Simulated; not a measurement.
# CaNi3 (R-3m): further runs

Runs on CaNi3. Level: PBE. Tasks: single point, equation of state.

Program: an electronic-structure code. These are calculated values, not measurements. Logs are shortened: lines on timing, memory, paths and dates and some standing lists are left out, and cuts for length are marked.

### 1 Starting point

Symmetry: R-3m, No. 166, trigonal system. The conventional cell has a = 4.977 Å, b = 4.977 Å, c = 23.991 Å, α = 90.00°, β = 90.00°, γ = 120.00°. Around Ni (site symmetry -3m) lie 6 Ni at 2.50 Å. Ni (site symmetry 3m) is surrounded by 6 Ni at 2.41 to 2.43 Å. Ni (site symmetry m) is surrounded by 7 Ni at 2.41 to 2.50 Å. Around Ca (site symmetry -3m) lie 18 Ni at 2.87 to 3.16 Å. Ca (site symmetry 3m) has 12 Ni at 2.87 to 3.05 Å and 3 Ca at 3.14 Å as nearest neighbours.

The cell is a database's computed one.

### 2 Single point, PBE, collinear spin, ferromagnetic start, 13.44 Å³/atom (volume scaled by 0.94)

The input, input.yaml:

```yaml
crystal:
  lattice:
    - [2.4377686708, 1.4074463983, 7.8338098662]
    - [-2.4377686708, 1.4074463983, 7.8338098662]
    - [0.0, -2.8148927966, 7.8338098662]
  atoms:
    - { symbol: Ni, position: [0.5, 0.5, 0.5], spin: 1.0 }
    - { symbol: Ni, position: [0.33253333, 0.33253333, 0.33253333], spin: 1.0 }
    - { symbol: Ni, position: [0.66746667, 0.66746667, 0.66746667], spin: 1.0 }
    - { symbol: Ni, position: [0.5801995, 0.082655, 0.5801995], spin: 1.0 }
    - { symbol: Ni, position: [0.5801995, 0.5801995, 0.082655], spin: 1.0 }
    - { symbol: Ni, position: [0.082655, 0.5801995, 0.5801995], spin: 1.0 }
    - { symbol: Ni, position: [0.4198005, 0.917345, 0.4198005], spin: 1.0 }
    - { symbol: Ni, position: [0.4198005, 0.4198005, 0.917345], spin: 1.0 }
    - { symbol: Ni, position: [0.917345, 0.4198005, 0.4198005], spin: 1.0 }
    - { symbol: Ca, position: [0.0, 0.0, 0.0] }
    - { symbol: Ca, position: [0.14030533, 0.14030533, 0.14030533] }
    - { symbol: Ca, position: [0.85969467, 0.85969467, 0.85969467] }
hamiltonian:
  xc: pbe
  pseudopotentials: { kind: paw, core: small }
magnetization:
  spin_polarized: true
kpoints:
  mp_grid: { grid: [6, 6, 6] }
scf:
  occupations: { method: fermi_dirac, width: 0.05 }
output:
  forces: true
  stress: true
  eigenvalues: true
```

Potentials or basis: built-in PAW.

Run with:

```bash
> dft run input.yaml --threads 2 --pin off --max-ram 5120MiB --backend cpu --events-out ev --progress --plain --runs-dir out
```

Standard output:

```text
Warning: of Ni, Ca the run reads no dataset of the core that `hamiltonian.pseudopotentials.core` asks for: this build lists none beside the file that it uses, or the input names that file
Warning: RAYON_NUM_THREADS=2 ignored (pool sized by the plan → 2); use --threads N
basis.fft_grid_basis auto: the FFT boxes are laid along the combinations [[1, 0, -1], [0, 1, -1], [0, 0, 1]] of the cell's own vectors, 4.876, 4.876 and 8.324 Å long. The dense box has 36×36×60 points. Along the cell's own vectors, as sized, it would have 60×60×60, 2.78 times as many. Of the 12 symmetry operations that the crystal satisfies within crystal.symmetry.tolerance (time reversal apart; of a slab, those that keep its plane) the dense box along the cell's own vectors carries 12, and the one as laid loses 8 of those. basis.fft_grid_basis: typed keeps the cell's own vectors: state it where this run's energies or levels are differenced outside the engine with another run's, or held beside a run that keeps those vectors.
Engine: dft, x86_64-unknown-linux-gnu
Pseudopotentials: kind: paw
Pseudopotential: Ni, paw, valence charge 18, recommended cutoff 420 eV (normal), Ni.paw
Pseudopotential: Ca, paw, valence charge 10, recommended cutoff 420 eV (normal), Ca.paw
Functional definition: PBE
  parameter kappa = 0.804
  parameter beta = 0.06672455060314922
  exchange = pbe_x(kappa = kappa, mu = beta*pi^2/3)
  correlation = pbe_c(beta = beta)
Crystal: 12 atoms, lattice volume = 161.268 Å³
Basis set: ecut = 420 eV, 3111 PW (Γ), FFT grids on a1−a3, a2−a3, a3, exchange–correlation on 72×72×120 points (8 copies of the dense FFT grid, shifted against one another)
Bands: 121, of which v1, the nominal top of the filled ones, is band 96 counted from 1 (95 counted from 0)
Symmetry: 12 space group operations
Space group: R-3m (ITA 166), of the structure as read, at distance tolerance 5.4e-5 Å
Magnetic group: BNS 166.97 (UNI 1327), of the structure as read, at distance tolerance 5.4e-5 Å
k-points: 32 of 216
Non-local potential: Ni, projectors of the file, l = 0: 3, l = 1: 2, l = 2: 3, l = 3: 1
Non-local potential: Ca, projectors of the file, l = 0: 3, l = 1: 2, l = 2: 2
PAW form: soft (Blöchl's): semilocal exchange-correlation on the pseudo side does not see the compensation charge
PAW one-centre angular grid: Ni, 590 points (default); XC on 64 Gauss nodes
PAW one-centre angular grid: Ca, 110 points (default); XC on 64 Gauss nodes
Initial density: superposition of atomic densities (chi_scale 0.1, normalization cell, long waves kept (reshape's long-wave potential 0.13 eV rms))
Starting moments: Σ|m| = 9 μB on 9 of 12 sites
Initial wavefunctions: pseudopotential atomic-orbital guess
Functional: x = pbe(κ = 0.804, μ = 0.2195149727645171), c = pbe(β = 0.06672455060314922)
SCF iter   1: F=—  HF=-58018.140983 eV  |F-HF|=—  |Δ(HF+E_count)|=         —  Δρ=1.30e-1 (↑1.30e-1 ↓9.91e-2)  dr2=8.70e1  dr2_m=1.91e0  M=5.853 μB ∫|m|=6.997 μB  β_m=0.30  ethr=3.10e-3  ⟨swp⟩=6.8  Hψ=33558  notcnv=0  defer=166
Mixer restart at iter 1: flushing history
preconditioner: auto → Kerker (q_TF=auto, 2.809 Å⁻¹)  [metal: Δε(μ)=0.007 eV  Ē_g=8.696 eV  σ=0.050 eV  W_gap=0.03  n_scr=60 (ndim 8)  ℏωp=31.2 eV  f_vac=0.000  D(μ)=16.06/eV (n_scr^D=220)]
[... 18 lines left out ...]
SCF iter  19: F=-58009.615592 eV  HF=-58009.615592 eV  |F-HF|=5.41e-9  |Δ(HF+E_count)|=   9.54e-9  Δρ=1.20e-6 (↑1.06e-6 ↓1.20e-6)  dr2=6.19e-9  dr2_m=3.67e-11  M=2.098 μB ∫|m|=2.800 μB  ethr=2.72e-11  ⟨swp⟩=9.4  Hψ=37141  notcnv=0
SCF 1 converged in 19 iterations: F = -58009.615592 eV  dr2 = 6.19e-9
SCF converged after 19 iterations
Magnetization: 2.0979 μB (97.0489 up, 94.9511 down)
Absolute magnetization: 2.8019 μB (∫|ρ↑−ρ↓|, with the PAW one-centre terms)
Spin contamination: 0.0451 ħ² per cell (⟨S²⟩ above its minimum at these occupations)
Per-site moments (μB) at R_I (Å): [(0.15335480829413273, 1.0115191959580643), (0.3285100255633222, 0.9721821147333581), (0.3285100255633219, 0.972182114733358), (0.2701458426059302, 0.972182114733358), (0.2701458426059301, 0.972182114733358), (0.27014584260592994, 0.972182114733358), (0.2701458426059297, 0.9721821147333581), (0.27014584260593044, 0.9721821147333581), (0.27014584260593044, 0.9721821147333581), (-0.0192676928737798, 1.1611691785798397), (-0.025705939497539437, 1.1582476942347821), (-0.025705939497539423, 1.158247694234782)]
Free energy (F): -58009.615592 eV
Harris-Foulkes:  -58009.615592 eV  (|F-HF|=5.41e-9)
Internal energy: -58009.533257 eV  (E = F + TS)
E sigma→0 (E₀):  -58009.574424 eV
Entropy (-TS):   -0.082335 eV (-6.861 meV/atom)
Fermi energy:    15.127915 eV
--- Per-component energies (eV) ---
  E_band       = -3180.917488
  E_kinetic    = 3409.463466
  E_local      = -39775.298375  (includes V_loc(G=0)·N_el)
  E_nonlocal   = 5917.302098
  E_hartree    = 16858.165487
  E_xc         = -1183.760843
  E_vxc        = -1509.506757  (∫ρ·V_xc dr)
  E_paw        = -17252.068433  (= ΣΔE_a)
  E_vpaw       = -4939.220193  (= ΣTr[D̂ρ^β])
  E_aug_tail   = 0.004984  (compensation charges beyond the density's cutoff)
  E_ewald      = -25983.341641
  E_smearing   = -0.082335  (= −TS)
  E_closure    = -0.000000  (closes the sum)
  Σ components = -58009.615592   (vs F -58009.615592, Δ=0.00e0)
--- Forces (eV/Å), atoms counted from 1 ---
  atom   1  Ni     0.00000000    -0.00000000     0.00000000
  atom   2  Ni     0.00000000     0.00000000     0.00210593
  atom   3  Ni     0.00000000    -0.00000000    -0.00210593
  atom   4  Ni     0.07251322    -0.04186552     0.13702585
  atom   5  Ni     0.00000000     0.08373105     0.13702585
  atom   6  Ni    -0.07251322    -0.04186552     0.13702585
  atom   7  Ni    -0.07251322     0.04186552    -0.13702585
  atom   8  Ni     0.00000000    -0.08373105    -0.13702585
  atom   9  Ni     0.07251322     0.04186552    -0.13702585
  atom  10  Ca    -0.00000000     0.00000000     0.00000000
  atom  11  Ca     0.00000000     0.00000000     0.05859255
  atom  12  Ca     0.00000000    -0.00000000    -0.05859255
  max |Σ_I F_I| component: 2.78e-17 eV/Å
--- Stress (GPa, compression-positive) ---
       10.548649       0.000000       0.000000
        0.000000      10.548649      -0.000000
        0.000000      -0.000000      12.726789
  P = ⅓ Tr σ = 11.2747 GPa (112.747 kbar)
--- Band table (eV; the first three rows and the last of 64) ---
  k-point 0 ↑: bands = ["-88.0201", "-88.0129", "-87.9906", "-87.9906", "-87.9905", "-87.9905", "-87.9662", "-87.9623", "-87.7880", "-48.7304", "-48.6832", "-48.6462", "-48.5498", "-48.5111", "-48.5111", "-48.5065", "-48.5065", "-48.3928", "-48.3928", "-48.3918", "-48.3832", "-48.3702", "-48.3702", "-48.2859", "-48.2709", "-48.2709", "-48.2708", "-48.2708", "-48.2269", "-48.2269", "-48.2246", "-48.2246", "-48.2123", "-48.2123", "-48.1175", "-48.1175", "-24.6909", "-24.5860", "-24.5525", "-5.9764", "-5.9764", "-5.9194", "-5.8001", "-5.6942", "-5.6942", "-5.6054", "-5.5966", "-5.5966", "7.4629", "9.4399", "10.5137", "11.0895", "11.0941", "11.5367", "11.5367", "11.6332", "11.6527", "11.6527", "12.0732", "12.0936", "12.0936", "12.3062", "12.3062", "12.3285", "12.5149", "12.5149", "12.6966", "12.6966", "13.0233", "13.2793", "13.2793", "13.3373", "13.3373", "13.5042", "13.6199", "13.6199", "13.6217", "13.8821", "13.9360", "13.9360", "14.0635", "14.0635", "14.1775", "14.1964", "14.1964", "14.2198", "14.3475", "14.3475", "14.4045", "14.4045", "14.5341", "14.5341", "14.9003", "14.9003", "15.1024", "15.1025", "16.0012", "16.0363", "16.2763", "16.5789", "16.5789", "16.8094", "16.8094", "16.8802", "16.8802", "16.9599", "16.9599", "18.0868", "18.0868", "18.4455", "20.9866", "21.3327", "21.3327", "21.8395", "22.3835", "22.3835", "22.7468", "22.7468", "23.2973", "23.3530", "23.3530"]
[... 3 lines left out ...]
```

It took 47 s on 2 threads of Intel Xeon 6975P-C (Granite Rapids), shared host; peak memory 1.2 GiB.

Results:

```yaml
Free_energy: -58009.6156 eV
Pressure: 11.3 GPa
Largest_force: 0.161 eV/Å
Band_gap_on_the_k_mesh: none (metal or under the smearing width)
Net_moment: 2.10 μB per cell
Absolute_moment: 2.80 μB per cell
Site_moments: Ni +0.15, +0.33, +0.27; Ca -0.02, -0.03 μB
```

### 3 Single point, PBE, collinear spin, ferromagnetic start, 13.72 Å³/atom (volume scaled by 0.96)

input.yaml: that of step 2 with these lines changed.

```diff
@@ -2,5 +2,5 @@
   lattice:
-    - [2.4377686708, 1.4074463983, 7.8338098662]
-    - [-2.4377686708, 1.4074463983, 7.8338098662]
-    - [0.0, -2.8148927966, 7.8338098662]
+    - [2.4549366215, 1.4173583192, 7.8889793589]
+    - [-2.4549366215, 1.4173583192, 7.8889793589]
+    - [0.0, -2.8347166384, 7.8889793589]
   atoms:
@@ -31 +31,5 @@
   eigenvalues: true
+  write_density: true
+  write_potential: true
+  elf: true
+  volumetric_format: npy
```

Potentials or basis: built-in PAW.

Run with:

```bash
> dft run input.yaml --threads 2 --pin off --max-ram 5120MiB --backend cpu --events-out ev --progress --plain --runs-dir out
```

Run time: 58 s. Hardware: 2 threads of Intel Xeon 6975P-C (Granite Rapids), shared host; peak memory 1.3 GiB.

It converged, with:

| Item | Value |
| --- | --- |
| Free energy | -58009.8223 eV |
| Pressure | 8.1 GPa |
| Largest force | 0.106 eV/Å |
| Band gap on the k mesh | none (metal or under the smearing width) |
| Net moment | 2.19 μB per cell |
| Absolute moment | 2.94 μB per cell |
| Site moments | Ni +0.16, +0.34, +0.28; Ca -0.02, -0.03 μB |

### 4 Single point, PBE, collinear spin, ferromagnetic start, 14.01 Å³/atom (volume scaled by 0.98)

input.yaml: that of step 3 with these lines changed.

```diff
@@ -2,5 +2,5 @@
   lattice:
-    - [2.4549366215, 1.4173583192, 7.8889793589]
-    - [-2.4549366215, 1.4173583192, 7.8889793589]
-    - [0.0, -2.8347166384, 7.8889793589]
+    - [2.4718677539, 1.4271335131, 7.9433878325]
+    - [-2.4718677539, 1.4271335131, 7.9433878325]
+    - [0.0, -2.8542670262, 7.9433878325]
   atoms:
```

Run with:

```bash
> dft run input.yaml --threads 2 --pin off --max-ram 5120MiB --backend cpu --events-out ev --progress --plain --runs-dir out
```

Wall time 58 s (2 threads of Intel Xeon 6975P-C (Granite Rapids), shared host); peak memory 1.3 GiB.

The run converged. Its results:

* Free energy: -58009.9645 eV
* Pressure: 5.2 GPa
* Largest force: 0.056 eV/Å
* Band gap on the k mesh: none (metal or under the smearing width)
* Net moment: 2.28 μB per cell
* Absolute moment: 3.06 μB per cell
* Site moments: Ni +0.17, +0.35, +0.29; Ca -0.02, -0.03 μB

### 5 Single point, PBE, collinear spin, ferromagnetic start, 14.30 Å³/atom

input.yaml: that of step 4 with these lines changed.

```diff
@@ -2,5 +2,5 @@
   lattice:
-    - [2.4718677539, 1.4271335131, 7.9433878325]
-    - [-2.4718677539, 1.4271335131, 7.9433878325]
-    - [0.0, -2.8542670262, 7.9433878325]
+    - [2.4885700697, 1.4367765996, 7.997061]
+    - [-2.4885700697, 1.4367765996, 7.997061]
+    - [0.0, -2.8735531992, 7.997061]
   atoms:
@@ -31,5 +31 @@
   eigenvalues: true
-  write_density: true
-  write_potential: true
-  elf: true
-  volumetric_format: npy
```

Run with:

```bash
> dft run input.yaml --threads 2 --pin off --max-ram 5120MiB --backend cpu --events-out ev --progress --plain --runs-dir out
```

Wall time 46 s (2 threads of Intel Xeon 6975P-C (Granite Rapids), shared host); peak memory 1.3 GiB.

The run converged. Its results:

- Free energy: -58010.0488 eV
- Pressure: 2.7 GPa
- Largest force: 0.029 eV/Å
- Band gap on the k mesh: none (metal or under the smearing width)
- Net moment: 2.35 μB per cell
- Absolute moment: 3.18 μB per cell
- Site moments: Ni +0.18, +0.36, +0.31; Ca -0.02, -0.03 μB

### 6 Single point, PBE, collinear spin, ferromagnetic start, 14.58 Å³/atom (volume scaled by 1.02)

input.yaml: that of step 5 with these lines changed.

```diff
@@ -2,5 +2,5 @@
   lattice:
-    - [2.4885700697, 1.4367765996, 7.997061]
-    - [-2.4885700697, 1.4367765996, 7.997061]
-    - [0.0, -2.8735531992, 7.997061]
+    - [2.5050511465, 1.4462919537, 8.0500232123]
+    - [-2.5050511465, 1.4462919537, 8.0500232123]
+    - [0.0, -2.8925839074, 8.0500232123]
   atoms:
@@ -31 +31,5 @@
   eigenvalues: true
+  write_density: true
+  write_potential: true
+  elf: true
+  volumetric_format: npy
```

Potentials or basis: built-in PAW.

Run with:

```bash
> dft run input.yaml --threads 2 --pin off --max-ram 5120MiB --backend cpu --events-out ev --progress --plain --runs-dir out
```

Wall time 60 s (2 threads of Intel Xeon 6975P-C (Granite Rapids), shared host); peak memory 1.3 GiB.

It converged, with:

- Free energy: -58010.0812 eV
- Pressure: 0.4 GPa
- Largest force: 0.037 eV/Å
- Band gap on the k mesh: none (metal or under the smearing width)
- Net moment: 2.43 μB per cell
- Absolute moment: 3.29 μB per cell
- Site moments: Ni +0.19, +0.38, +0.32; Ca -0.02, -0.03 μB

### 7 Single point, PBE, collinear spin, ferromagnetic start, 14.87 Å³/atom (volume scaled by 1.04)

input.yaml: that of step 6 with these lines changed.

```diff
@@ -2,5 +2,5 @@
   lattice:
-    - [2.5050511465, 1.4462919537, 8.0500232123]
-    - [-2.5050511465, 1.4462919537, 8.0500232123]
-    - [0.0, -2.8925839074, 8.0500232123]
+    - [2.5213181682, 1.4556837231, 8.1022975551]
+    - [-2.5213181682, 1.4556837231, 8.1022975551]
+    - [0.0, -2.9113674461, 8.1022975551]
   atoms:
```

Run with:

```bash
> dft run input.yaml --threads 2 --pin off --max-ram 5120MiB --backend cpu --events-out ev --progress --plain --runs-dir out
```

It took 63 s on 2 threads of Intel Xeon 6975P-C (Granite Rapids), shared host; peak memory 1.3 GiB.

The run converged. Its results:

- Free energy: -58010.0669 eV
- Pressure: -1.7 GPa
- Largest force: 0.066 eV/Å
- Band gap on the k mesh: none (metal or under the smearing width)
- Net moment: 2.50 μB per cell
- Absolute moment: 3.39 μB per cell
- Site moments: Ni +0.20, +0.39, +0.33; Ca -0.02, -0.03 μB

### 8 Single point, PBE, collinear spin, ferromagnetic start, 15.15 Å³/atom (volume scaled by 1.06)

input.yaml: that of step 7 with these lines changed.

```diff
@@ -2,5 +2,5 @@
   lattice:
-    - [2.5213181682, 1.4556837231, 8.1022975551]
-    - [-2.5213181682, 1.4556837231, 8.1022975551]
-    - [0.0, -2.9113674461, 8.1022975551]
+    - [2.5373779526, 1.4649558439, 8.1539059373]
+    - [-2.5373779526, 1.4649558439, 8.1539059373]
+    - [0.0, -2.9299116878, 8.1539059373]
   atoms:
```

Run with:

```bash
> dft run input.yaml --threads 2 --pin off --max-ram 5120MiB --backend cpu --events-out ev --progress --plain --runs-dir out
```

Wall time 60 s (2 threads of Intel Xeon 6975P-C (Granite Rapids), shared host); peak memory 1.3 GiB.

The run converged. Its results:

| Quantity | Value |
| --- | --- |
| Free energy | -58010.0110 eV |
| Pressure | -3.5 GPa |
| Largest force | 0.100 eV/Å |
| Band gap on the k mesh | none (metal or under the smearing width) |
| Net moment | 2.58 μB per cell |
| Absolute moment | 3.50 μB per cell |
| Site moments | Ni +0.20, +0.40, +0.34; Ca -0.02, -0.03 μB |

### 9 Equation of state, PBE, collinear spin, ferromagnetic start

Potentials or basis: built-in PAW small core.

This step only gathers the single runs of the series.

Results:

* Equilibrium volume: 14.63 Å³/atom
* Bulk modulus at fixed shape and positions: 109 GPa
* Pressure derivative of the bulk modulus: 4.5

Energy against volume, from the lowest point:
| volume (Å³/atom) | energy (meV/atom) |
| --- | --- |
| 13.439 | 38.80 |
| 13.725 | 21.57 |
| 14.011 | 9.72 |
| 14.297 | 2.70 |
| 14.583 | 0.00 |
| 14.869 | 1.18 |
| 15.155 | 5.85 |

Caveat: the cell was scaled at fixed shape and fractional positions, which overstates the stiffness of a crystal with free parameters, most of all of layers and chains.
